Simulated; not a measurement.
## Be5Au under strain

Computed with an electronic-structure code, DFT PBEsol, scalar-relativistic, plane waves, PAW. Settings: 420 eV cutoff, 10×10×10 k-mesh, Gaussian smearing of 0.10 eV, no spin polarisation.

Reference structure (relaxed):

```yaml
crystal:
  lattice:
    - [0.00000, 3.03608, 3.03608]
    - [3.03608, 0.00000, 3.03608]
    - [3.03608, 3.03608, 0.00000]
  atoms:
    - { symbol: Be, position: [0.37525, 0.87425, 0.37525] }
    - { symbol: Be, position: [0.37525, 0.37525, 0.87425] }
    - { symbol: Be, position: [0.37525, 0.37525, 0.37525] }
    - { symbol: Be, position: [0.87425, 0.37525, 0.37525] }
    - { symbol: Be, position: [0.75000, 0.75000, 0.75000] }
    - { symbol: Au, position: [0.00000, 0.00000, 0.00000] }
```

Deformation: biaxial strain in the a-b plane, with the length and tilt of c and the atoms relaxed, all within the symmetry that the strain leaves. Energies are extrapolated to zero smearing.

Spin–orbit coupling is left out, which can shift energies with elements as heavy as these.

Q: Give the structure at +2.0 %.

A:
```yaml
crystal:
  lattice:
    - [0.00000, 3.09681, 3.09681]
    - [3.09681, 0.00000, 3.09681]
    - [3.03910, 3.03910, 0.05771]
  atoms:
    - { symbol: Be, position: [0.37558, 0.87444, 0.37439] }
    - { symbol: Be, position: [0.37534, 0.37534, 0.87399] }
    - { symbol: Be, position: [0.37558, 0.37558, 0.37439] }
    - { symbol: Be, position: [0.87444, 0.37558, 0.37439] }
    - { symbol: Be, position: [0.75018, 0.75018, 0.74945] }
    - { symbol: Au, position: [0.99887, 0.99887, 0.00338] }
```
Space group R3m (160), 7.5 meV/atom over the relaxed crystal.

Wall-clock times with 6 atoms in the input, where recorded: PBEsol single point, 4.1 s on one thread of Arm Neoverse V2; PBEsol cell relaxation (6 runs), 23 to 28 s each on one thread of Intel Xeon 6975P-C (Granite Rapids). Launch command: `dft run input.yaml --threads 1 --pin off --max-ram 2560MiB --backend cpu --events-out ev --progress --plain --runs-dir out`. The times give a sense of scale, and aren't a controlled comparison. The hosts were shared, and the program was a development build.
